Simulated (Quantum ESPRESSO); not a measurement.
Here is a Quantum ESPRESSO 7.5 calculation.

File pw.in:

```
&CONTROL
  calculation = 'scf'
  prefix = 'pwscf'
  outdir = './tmp'
  pseudo_dir = './pseudo'
  tprnfor = .true.
  tstress = .true.
  disk_io = 'low'
/
&SYSTEM
  ibrav = 0
  nat = 2
  ntyp = 2
  ecutwfc = 45
  ecutrho = 360
  nbnd = 10
  occupations = 'smearing'
  smearing = 'fd'
  degauss = 0.00367493
/
&ELECTRONS
  conv_thr = 4d-10
  electron_maxstep = 120
  mixing_beta = 0.5
/
ATOMIC_SPECIES
Se    78.9710 se_pbesol_v1.uspp.F.UPF
Be     9.0122 be_pbesol_v1.4.uspp.F.UPF
CELL_PARAMETERS angstrom
   0.0000000000    2.5350000000    2.5350000000
   2.5350000000    0.0000000000    2.5350000000
   2.5350000000    2.5350000000    0.0000000000
ATOMIC_POSITIONS crystal
Se     0.7500000000    0.7500000000    0.7500000000
Be     0.0000000000    0.0000000000    0.0000000000
K_POINTS automatic
9 9 9 0 0 0
```

File bands.in:

```
&CONTROL
  calculation = 'bands'
  prefix = 'pwscf'
  outdir = './tmp'
  pseudo_dir = './pseudo'
  disk_io = 'low'
  verbosity = 'high'
/
&SYSTEM
  ibrav = 0
  nat = 2
  ntyp = 2
  ecutwfc = 45
  ecutrho = 360
  nbnd = 10
  occupations = 'smearing'
  smearing = 'fd'
  degauss = 0.00367493
/
&ELECTRONS
  conv_thr = 1d-08
  electron_maxstep = 120
  mixing_beta = 0.5
  diago_full_acc = .true.
  startingwfc = 'random'
/
ATOMIC_SPECIES
Se    78.9710 se_pbesol_v1.uspp.F.UPF
Be     9.0122 be_pbesol_v1.4.uspp.F.UPF
CELL_PARAMETERS angstrom
   0.0000000000    2.5350000000    2.5350000000
   2.5350000000    0.0000000000    2.5350000000
   2.5350000000    2.5350000000    0.0000000000
ATOMIC_POSITIONS crystal
Se     0.7500000000    0.7500000000    0.7500000000
Be     0.0000000000    0.0000000000    0.0000000000
K_POINTS crystal
60
 0.0000000000  0.0000000000  0.0000000000 1
 0.0625000000  0.0000000000  0.0625000000 1
 0.1250000000  0.0000000000  0.1250000000 1
 0.1875000000  0.0000000000  0.1875000000 1
 0.2500000000  0.0000000000  0.2500000000 1
 0.3125000000  0.0000000000  0.3125000000 1
 0.3750000000  0.0000000000  0.3750000000 1
 0.4375000000  0.0000000000  0.4375000000 1
 0.5000000000  0.0000000000  0.5000000000 1
 0.5000000000  0.0625000000  0.5625000000 1
 0.5000000000  0.1250000000  0.6250000000 1
 0.5000000000  0.1875000000  0.6875000000 1
 0.5000000000  0.2500000000  0.7500000000 1
 0.4375000000  0.3125000000  0.7500000000 1
 0.3750000000  0.3750000000  0.7500000000 1
 0.3375000000  0.3375000000  0.6750000000 1
 0.3000000000  0.3000000000  0.6000000000 1
 0.2625000000  0.2625000000  0.5250000000 1
 0.2250000000  0.2250000000  0.4500000000 1
 0.1875000000  0.1875000000  0.3750000000 1
 0.1500000000  0.1500000000  0.3000000000 1
 0.1125000000  0.1125000000  0.2250000000 1
 0.0750000000  0.0750000000  0.1500000000 1
 0.0375000000  0.0375000000  0.0750000000 1
 0.0000000000  0.0000000000  0.0000000000 1
 0.0625000000  0.0625000000  0.0625000000 1
 0.1250000000  0.1250000000  0.1250000000 1
 0.1875000000  0.1875000000  0.1875000000 1
 0.2500000000  0.2500000000  0.2500000000 1
 0.3125000000  0.3125000000  0.3125000000 1
 0.3750000000  0.3750000000  0.3750000000 1
 0.4375000000  0.4375000000  0.4375000000 1
 0.5000000000  0.5000000000  0.5000000000 1
 0.5250000000  0.4500000000  0.5250000000 1
 0.5500000000  0.4000000000  0.5500000000 1
 0.5750000000  0.3500000000  0.5750000000 1
 0.6000000000  0.3000000000  0.6000000000 1
 0.6250000000  0.2500000000  0.6250000000 1
 0.5833333333  0.2500000000  0.6666666667 1
 0.5416666667  0.2500000000  0.7083333333 1
 0.5000000000  0.2500000000  0.7500000000 1
 0.5000000000  0.2857142857  0.7142857143 1
 0.5000000000  0.3214285714  0.6785714286 1
 0.5000000000  0.3571428571  0.6428571429 1
 0.5000000000  0.3928571429  0.6071428571 1
 0.5000000000  0.4285714286  0.5714285714 1
 0.5000000000  0.4642857143  0.5357142857 1
 0.5000000000  0.5000000000  0.5000000000 1
 0.4821428571  0.4821428571  0.5357142857 1
 0.4642857143  0.4642857143  0.5714285714 1
 0.4464285714  0.4464285714  0.6071428571 1
 0.4285714286  0.4285714286  0.6428571429 1
 0.4107142857  0.4107142857  0.6785714286 1
 0.3928571429  0.3928571429  0.7142857143 1
 0.3750000000  0.3750000000  0.7500000000 1
 0.6250000000  0.2500000000  0.6250000000 1
 0.5937500000  0.1875000000  0.5937500000 1
 0.5625000000  0.1250000000  0.5625000000 1
 0.5312500000  0.0625000000  0.5312500000 1
 0.5000000000  0.0000000000  0.5000000000 1
```

Potentials or basis: GBRV 1.5 PBEsol.

Launch:

```bash
$ OMP_NUM_THREADS=1 mpirun -n 2 pw.x -nk 2 -in pw.in > pw.out
$ OMP_NUM_THREADS=1 mpirun -n 2 pw.x -nk 2 -in bands.in > bands.out
```

**Question.** Estimate the band gap on the k mesh.

**Answer.** 2.46 eV, indirect (least direct gap 4.55 eV).

**Question.** What does it give for the pressure?

**Answer.** 3.1 GPa.

**Question.** What does it give for the band gap along the path?

**Answer.** 2.38 eV, indirect (least direct gap 4.55 eV).

Levels at the corners of the path, in eV from the valence-band top:
```csv
point,band 2,band 3,band 4,band 5,band 6,band 7,band 8,band 9
Γ,-14.12,0.00,0.00,0.00,4.55,4.98,4.98,4.98
X,-12.16,-5.33,-2.83,-2.83,2.38,4.10,12.07,12.07
W,-12.11,-4.59,-4.09,-3.55,6.06,7.22,7.29,8.27
K,-12.17,-4.88,-4.32,-2.37,3.59,6.83,9.91,10.32
Γ,-14.12,0.00,0.00,0.00,4.55,4.98,4.98,4.98
L,-12.66,-6.04,-1.15,-1.15,4.42,5.93,5.93,9.93
U,-12.17,-4.88,-4.32,-2.37,3.59,6.83,9.91,10.32
W,-12.11,-4.59,-4.09,-3.55,6.06,7.22,7.29,8.27
L,-12.66,-6.04,-1.15,-1.15,4.42,5.93,5.93,9.93
K,-12.17,-4.88,-4.32,-2.37,3.59,6.83,9.91,10.32
U,-12.17,-4.88,-4.32,-2.37,3.59,6.83,9.91,10.32
X,-12.16,-5.33,-2.83,-2.83,2.38,4.10,12.07,12.07
```

Caveat: some levels on the path didn't converge; the mesh misses the band edges, which the band path finds closer together. A hybrid or GW would open this gap; PBEsol tends to underestimate it.

Cost: the PBEsol band structure behind this (2 atoms in its input) needed 8.3 s of wall time on 2 MPI ranks of AMD EPYC 9R45 (Zen 5). The host was shared, so the time is rough.
